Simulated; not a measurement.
GaAs:

```
CELL_PARAMETERS angstrom
3.99359 0.00000 0.00000
-1.99680 3.45855 0.00000
0.00000 0.00000 6.58611
ATOMIC_POSITIONS crystal
As 0.66667 0.33333 0.87402
As 0.33333 0.66667 0.37402
Ga 0.66667 0.33333 0.49998
Ga 0.33333 0.66667 0.99998
```

Measurements of this composition are mostly on another form, of space group No. 216.

Base run:

| Property | Result |
| --- | --- |
| Program | unnamed code |
| Functional | PBEsol |
| Potentials or basis | built-in PAW |
| Cutoff | 420 eV (not typed: the program's choice for these potentials) |
| k mesh | 8 × 8 × 4 |
| Occupations | fermi-dirac, width 0.05 eV |
| Spin | spin-orbit coupling, no magnetisation |

Its results: band gap on the k mesh 0.29 eV, direct; pressure -0.3 GPa; largest force 0.007 eV/Å.

Question: The run is repeated on the same cell with these changes: functional from PBEsol to BPBE; spin from spin-orbit coupling, no magnetisation to no spin polarisation; potential files from those of the base run to others of the same set. What comes out?

Answer: Band gap on the k mesh 0.45 eV, direct; pressure 2.6 GPa; largest force 0.013 eV/Å.

Several settings changed at once, so the effect can't be laid on one alone.

Caveats: the PAW data sets come from PBE, with cores solved anew for the run's functional, which leaves a small shift of forces and pressure.

Wall time of the runs with 4 atoms in the input: BPBE band structure, 10 s; PBEsol band structure with spin-orbit coupling, 41 s. They ran on 2 threads of Intel Xeon 6975P-C (Granite Rapids). Launch command: `dft run input.yaml --threads 2 --pin off --max-ram 5120MiB --backend cpu --events-out ev --progress --plain --runs-dir out`. This isn't a like-for-like benchmark. The hosts were shared, and the program was a development build.
